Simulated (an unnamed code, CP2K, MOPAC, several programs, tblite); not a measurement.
# Many methods on one cell: SrCd₂Sb₂ (P-3m1)

SrCd₂Sb₂ (started from an entry of an open crystallographic database), relaxed with r2SCAN in the unnamed code, was computed with several methods. Space group P-3m1 (No. 164), trigonal; conventional cell a = 4.752 Å, c = 7.876 Å, 30.80 Å³ an atom. Sr is surrounded by 6 Sb at 3.38 Å; Cd is surrounded by 4 Sb at 2.89–2.99 Å; Sb is surrounded by 4 Cd at 2.89–2.99 Å and 3 Sr at 3.38 Å. No spin polarisation and no zero-point or thermal motion.

```
CELL_PARAMETERS angstrom
4.75155 0.00000 0.00000
-2.37577 4.11496 0.00000
0.00000 0.00000 7.87557
ATOMIC_POSITIONS crystal
Sr 0.00000 0.00000 0.00000
Cd 0.33333 0.66667 0.63134
Cd 0.66667 0.33333 0.36866
Sb 0.33333 0.66667 0.25164
Sb 0.66667 0.33333 0.74836
```

Gaps and times are for a single point on this cell; volume and bulk modulus come from each method's own relaxation or energy curve at fixed shape, which is too stiff where a cell has free coordinates or axes. Times are rough, from shared hosts (Arm Neoverse N1), and each method has its own mesh and cell size. A double dagger marks a value from a curve with shape and coordinates held. PM7 (MOPAC) and PM6 (MOPAC): levels, charges or heat of formation failed a check of plausibility, so no values are given. PM6 (MOPAC), PM7 (MOPAC), GFN2-xTB (tblite) treat a cluster of cells at its zone centre, which samples few k points: where these miss a band edge, the gap comes out too large for that reason alone. Gaps from k meshes are read at a limited set of points (mesh, symmetry points, PBE's band edges), so each method's own least gap may be somewhat smaller. xTB and the PM methods were fitted mostly to molecules, and can miss a solid's gap by electronvolts. Minimal bases can be far off for gaps. d marks a direct gap, i an indirect one (no mark: not told apart), a dash a value that wasn't computed or didn't pass its checks.

| method | kind | gap (eV) | own volume (Å³/atom) | bulk modulus (GPa) | atoms computed | processor time |
| --- | --- | --- | --- | --- | --- | --- |
| GFN2-xTB (tblite) | tight binding | 3.34 | – | – | 20 | – |
| PM7 (MOPAC) | semi-empirical | – | – | – | 20 | – |
| light PBE (260 eV, its own mesh) | light plane-wave | overlap 0.06 | – | – | 5 | 4.6 s |
| PM6 (MOPAC) | semi-empirical | – | – | – | 20 | – |
| PBE/SZV (CP2K) | small basis | 0.48 i | 33.40‡ | 40‡ | 5 | – |
| PBE | semilocal | overlap 0.02 | 31.42 | 40‡ | 5 | 21 s |
| r2SCAN | semilocal | 0.34 i | 30.80 | 45‡ | 5 | 46 s |
| PBE/DZVP (CP2K) | small basis | overlap 0.01 | 31.98‡ | 38‡ | 5 | – |

Against r2SCAN (0.34 eV) and with closed or daggered gaps left aside, the nearest gap at the points sampled is that of PBE/SZV (CP2K) (+0.13 eV) and the farthest that of GFN2-xTB (tblite) (+3.00 eV). r2SCAN is only a yardstick of convenience: semilocal gaps usually lie below measured ones, which GLLB-SC and hybrids aim to mend.

Volumes against r2SCAN's: PBE +2.0 %.

Runs without a result: GFN1-xTB (tblite) (single point).

With PBE the bands overlap or touch, or nearly. Semilocal functionals can close a real gap, so this doesn't show a metal; small gaps of other methods may in turn close between the points read or with spin-orbit coupling, and the solid may be a semimetal.

Spin-orbit coupling is left out, which matters wherever the heavy atoms make up the band edges.
